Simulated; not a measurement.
# GdZn: a relaxation

The task, for GdZn: relax the bulk.

Method: DFT PBE+U, scalar-relativistic, plane waves, PAW.

1 further run of the same task is left out (set aside as unsound or not needed).

**Measured values to compare with.**

GdZn is a metallic compound in which each Gd atom, with its half-filled 4f shell, sits at the centre of a cube of eight Zn atoms. Rietveld refinement of powder X-ray diffraction data gives a = 3.6045 ± 0.0003 Å at room temperature, for an induction-melted and annealed sample with minor Gd and Zn impurities [1]. This is the cell of the paramagnetic state, since polycrystalline material becomes ferromagnetic only below 268.5 ± 0.1 K, as found from a modified Arrott plot of the magnetization [1].

The saturation moment at 5 K is 7.36 μB, calculated without allowing for the masses of the impurity phases [1]. Its excess over the 7 μB of the 4f shell is therefore a loose measure of conduction-electron polarization. A Curie–Weiss fit gives an effective moment of 7.8 μB [1], close to that of free Gd³⁺; this is a paramagnetic quantity, not to be set against the ordered moment.

On the zinc site, X-ray photoemission after mild argon sputtering puts 2p3/2 at about 1021.5 eV and 2p1/2 at 1044.7 eV, a spin-orbit splitting of 23.2 eV, which the source assigns to metallic zinc [1]. These binding energies include the relaxation around the core hole, so ground-state Kohn–Sham eigenvalues are not their counterpart; the splitting is the better comparison.

Sources

[1] "The influence of Ga doping on magnetic properties, magnetocaloric effect, and electronic structure of pseudo-binary GdZn1-xGax (x = 0-0.1)" (2024, arXiv:2410.22504)

Compared below:

“The influence of Ga doping on magnetic properties, magnetocaloric effect, and electronic structure of pseudo-binary GdZn1-xGax (x = 0-0.1)”, 2024, arxiv:2410.22504 reports, for a powder of GdZn at 300 K: lattice constant a 3.6045 ± 0.0003 Å.

How close the calculation comes is told below.

## Step 1: The structure to begin with

It takes space group Pm-3m (No. 221, cubic). Conventional cell: a = 3.618 Å, b = 3.618 Å, c = 3.618 Å, α = 90.00°, β = 90.00°, γ = 90.00°. Gd (site symmetry m-3m) has 8 Zn at 3.13 Å as nearest neighbours. Around Zn (site symmetry m-3m) lie 8 Gd at 3.13 Å.

As a file:

```
CELL_PARAMETERS angstrom
3.61800 0.00000 0.00000
0.00000 3.61800 0.00000
0.00000 0.00000 3.61800
ATOMIC_POSITIONS crystal
Gd 0.00000 0.00000 0.00000
Zn 0.50000 0.50000 0.50000
```

## Step 2: A first look at the start

Contents of input.yaml:

```yaml
crystal:
  lattice:
    - [3.6180013998, 0.0, 0.0]
    - [0.0, 3.6180013998, 0.0]
    - [0.0, 0.0, 3.6180013998]
  atoms:
    - { symbol: Gd, position: [0.0, 0.0, 0.0], spin: 7.0 }
    - { symbol: Zn, position: [0.5, 0.5, 0.5] }
basis:
  ecutwfc: 420
kpoints:
  mp_grid: { grid: [6, 6, 6] }
hamiltonian:
  xc: pbe
  hubbard: { sites: [{ species: Gd, l: f, u_eff: 6.0 }] }
scf:
  occupations: { method: gaussian, width: 0.1 }
output:
  forces: true
  stress: true
  eigenvalues: true
  hubbard: { sites: [{ species: Gd, l: f }] }
  populations: true
magnetization:
  spin_polarized: true
```

Launch:

```console
$ dft run input.yaml --threads 4 --pin off --max-ram 10240MiB --backend cpu --events-out ev --progress --plain --runs-dir out
```

The log of the run, shortened:

```text
[...]
SCF converged after 10 iterations
Magnetization: 7.7186 μB (18.8593 up, 11.1407 down)
Absolute magnetization: 7.7265 μB (∫|ρ↑−ρ↓|, with the PAW one-centre terms)
Spin contamination: 0.0121 ħ² per cell (⟨S²⟩ above its minimum at these occupations)
Per-site moments (μB) at R_I (Å): [(7.306284971561159, 1.2924784633012143), (0.0425225025347078, 1.2924784633012143)]
Free energy (F): -12651.851838 eV
[...]
E sigma→0 (E₀):  -12651.848322 eV
Entropy (-TS):   -0.007031 eV (-3.515 meV/atom)
Fermi energy:    11.957175 eV
[...]
--- Forces (eV/Å), atoms counted from 1 ---
  atom   1  Gd    -0.00000000     0.00000000    -0.00000000
  atom   2  Zn     0.00000000    -0.00000000    -0.00000000
[...]
--- Stress (GPa, compression-positive) ---
       -0.400720       0.000000       0.000000
        0.000000      -0.400720       0.000000
        0.000000       0.000000      -0.400720
  P = ⅓ Tr σ = -0.4007 GPa (-4.007 kbar)
--- Band table (eV; the first three rows and the last of 40) ---
  k-point 0 ↑: bands = ["-33.5181", "-10.7249", "-10.7249", "-10.7249", "3.7672", "3.7672", "3.7672", "3.7834", "3.7834", "3.7834", "3.8161", "4.8737", "4.9002", "4.9002", "5.0982", "5.0982", "5.0982", "11.3506", "11.3506", "16.0294", "16.0294", "16.0294", "16.6980"]
[...]
Occupation matrices written to <dir>
--- Löwdin populations: 2 sites ---
  site symbol       q [e]    m [muB]
     0     Gd     18.6184     7.6879
     1     Zn     11.0324    -0.0276
  spilling = 0.011640 (of n_electrons = 30.000000)
--- Occupation matrices: 1 shell (run DFT+U table (all-electron-ortho-atomic); ε = 8.18e-4) ---
  Gd0 f_4F: site group Oh (m-3m)
  Gd0 f_4F up     Tr n = 6.9970  λ = 0.999 0.999 0.999 0.999 1.000 1.000 1.000  [7× z3 0.14 (T1u 0.43) T1u(0.43)]
  Gd0 f_4F dn     Tr n = 0.0122  λ = 0.001 0.001 0.001 0.001 0.003 0.003 0.003  [4× z3 0.25 (T1u 0.75) T1u(0.75) | 3× z(x2-y2) 0.33 (T2u 1.00) T2u(1.00)]
  Tr n, λ and their labels are of the run-group-symmetrised matrices; stabiliser: 48 of 96 elements of G0×{1,Θ} (closed), max defect 3.9e-15 at τ = 1.7e-4
```

Run time: 1.4 s. Hardware: 4 threads of Intel Xeon Platinum 8488C (Sapphire Rapids), shared host; peak memory 0.48 GiB.

Per atom:

```csv
atom,moment in the atom's sphere (μB),Löwdin electrons
Gd1,7.31,18.62
Zn2,0.04,11.03
```

The Löwdin counts miss 0.35 of the 30 electrons, which the atomic orbitals do not span, so they are no charges.

Read-out: pressure -0.4 GPa, largest force 0.00 eV/Å, gap on this mesh none (metal). The gap decides the next run's mesh: 12×12×12 points.

(Continued in part 2 of 2.)
